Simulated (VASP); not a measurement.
## TlS under changes of volume

One of the cells (23.708 Å³/atom); the others are scaled copies at fixed shape and fractional positions:

```
CELL_PARAMETERS angstrom
3.61945 0.00000 0.00000
0.00000 3.61945 0.00000
0.00000 0.00000 3.61945
ATOMIC_POSITIONS crystal
Tl 0.50000 0.50000 0.50000
S 0.00000 0.00000 0.00000
```

The cell comes from a database or a generator and needn't be the stable form of this composition.

| Quantity | Value |
| --- | --- |
| Program | VASP 6.6.1 |
| Functional | PBE |
| Potentials or basis | VASP PAW PBE potentials, release 64 (Tl_d, S) |
| Cutoff | 520 eV |
| k mesh | 7 × 7 × 7 |
| Occupations | fermi-dirac, width 0.05 eV |
| Spin | no spin polarisation |

| volume (Å³/atom) | energy over the lowest point (meV/atom) | pressure (GPa) |
| --- | --- | --- |
| 21.849 | 14.43 | 3.5 |
| 22.314 | 6.15 | 2.2 |
| 22.778 | 1.25 | 1.1 |
| 23.708 | 0.00 | -0.7 |
| 24.173 | 3.09 | -1.5 |
| 24.638 | ? | ? |

**Question.** What does the run at 24.638 Å³/atom give?

**Answer.** Energy over the lowest point 8.26 meV/atom; pressure -2.1 GPa.

Worked out: A Birch-Murnaghan fit of order 3 (a polynomial in V^(-2/3)) to the other rows has its minimum at 23.34 Å³/atom with B0 = V·E''(V) = 45 GPa and B' = 4.7. It gives 8.29 meV/atom at 24.638 Å³/atom, against the run's 8.26, and -dE/dV = -2.1 GPa, against -2.1.

Energies are extrapolated to zero smearing.

Run times: 5 timed runs behind this (PBE equation of state; inputs of 2 atoms) took 6.2 to 10 s of wall time each (median 7.2 s), on one MPI rank of Intel Xeon 6975P-C (Granite Rapids). Launch command: `mpirun -np 1 vasp_std > vasp.out`. The hosts were shared with other jobs, which can slow a run.
